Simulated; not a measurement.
SiC2N4 — field gradients at the nuclei

The cell is a computed structure from the Materials Project (it need not be an observed phase), taken as it stands.

Space group Pn-3m:1 (No. 224); a = 6.6844 Å.

| site | Wyckoff | site symmetry | x | y | z |
| --- | --- | --- | --- | --- | --- |
| Si | 2a | -43m | 0.5000 | 0.5000 | 0.5000 |
| C | 4c | .-3m | 0.7500 | 0.2500 | 0.2500 |
| N | 8e | .3m | 0.1455 | 0.8545 | 0.1455 |

One atom of each set is listed.

The numbers come from a DFT calculation (r2SCAN, plane waves and PAW, scalar-relativistic, 500 eV cutoff, Γ-centred 4×4×4 k-points, Fermi–Dirac smearing 0.02 eV).

Conventions: |V_zz| ≥ |V_yy| ≥ |V_xx|, η = (V_xx − V_yy)/V_zz, C_Q = eQV_zz/h. ν_Q = 3|C_Q|/[2I(2I − 1)].

N-14: I = 1, Q = 20.44 mb. Q values from Pyykkö, Mol. Phys. 116, 1328 (2018).

```json
{"site": "N", "atoms": "8", "first shell": "1 C at 1.21 Å, 1 Si at 1.69 Å, angle 180°", "C_Q (MHz)": "2.23", "η": "0.00", "ν_Q (MHz)": "3.34"}
```

An axis of threefold or higher order runs through N, so V_zz lies along it and η is zero.

Si, C have no stable isotope with a ground-state quadrupole moment in the table, so these sites are left out.

The largest force is 0.6 eV/Å, so the atoms aren't at the calculated equilibrium and relaxing them would move these values.

The run behind this (14 atoms in its input) took 14 s (wall time) on one thread of Intel Xeon 6975P-C (Granite Rapids). The command was `dft run input.yaml --threads 1 --pin off --max-ram 2560MiB --backend cpu --events-out ev --progress --plain --runs-dir out`. The host was shared, and the program was a development build.
